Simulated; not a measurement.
Runs of the program on Mo2C. The structure is trigonal, space group P-3m1 (No. 164). The conventional cell has a = 3.056 Å, b = 3.056 Å, c = 4.639 Å, α = 90.00°, β = 90.00°, γ = 120.00°. Around Mo (site symmetry 3m) lie 3 C at 2.11 Å. C (site symmetry -3m) has 6 Mo at 2.11 Å as nearest neighbours. The cell comes from a database or a generator and needn't be the stable form of this composition.

```csv
task,level,spin,k mesh,cutoff (eV),points for each segment of the path,gap on the mesh (eV),pressure (GPa),V0 of scaled cells (Å³/atom),B0 (GPa),largest force (eV/Å)
equation of state,LDA,off,10 × 10 × 6,420,-,-,-,12.08,333,-
band structure,PBEsol,"SOC, no magnetisation",10 × 10 × 6,420,14,none,-5.8,-,-,0.13
phonons,PBEsol,off,8 × 8 × 6,420,-,none,-,-,-,-
band structure,LDA,off,10 × 10 × 6,420,14,none,-10.6,-,-,(c)
equation of state,r2SCAN,off,10 × 10 × 6,500,-,-,-,12.50,(a),-
band structure,r2SCAN,off,10 × 10 × 6,500,14,none,(b),-,-,0.05
```

Alike in all rows: potentials or basis built-in PAW; cell as given; smearing fermi-dirac 0.05 eV.

Task: Estimate the missing entries.

Result: (a) 311; (b) -0.3; (c) 0.23.

Caveats: the PAW data sets come from PBE, with cores solved anew for the run's functional, which leaves a small shift of forces and pressure (some runs); the cell was scaled at fixed shape and fractional positions, which overstates the stiffness of a crystal with free parameters, most of all of layers and chains (some runs); the PAW data sets were made with another functional, which shifts forces and pressure a little (some runs).

A k mesh can miss the band edges, and rows without SOC leave out spin-orbit coupling on Mo.

A gap of «none» marks a metal or a gap under the smearing width.

Wall times: LDA band structure (3 atoms), 3 s; r2SCAN band structure (3 atoms), 5.1 s; LDA equation of state (3 atoms), 9.3 s; PBEsol phonon run, 15 s; PBEsol band structure with spin-orbit coupling (3 atoms), 19 s; r2SCAN equation of state (3 atoms), 23 s. They ran on 2 threads of AMD EPYC 7R43 (Zen 3). Each time covers all that its run computed. The hosts were shared with other jobs. The program was a development build.
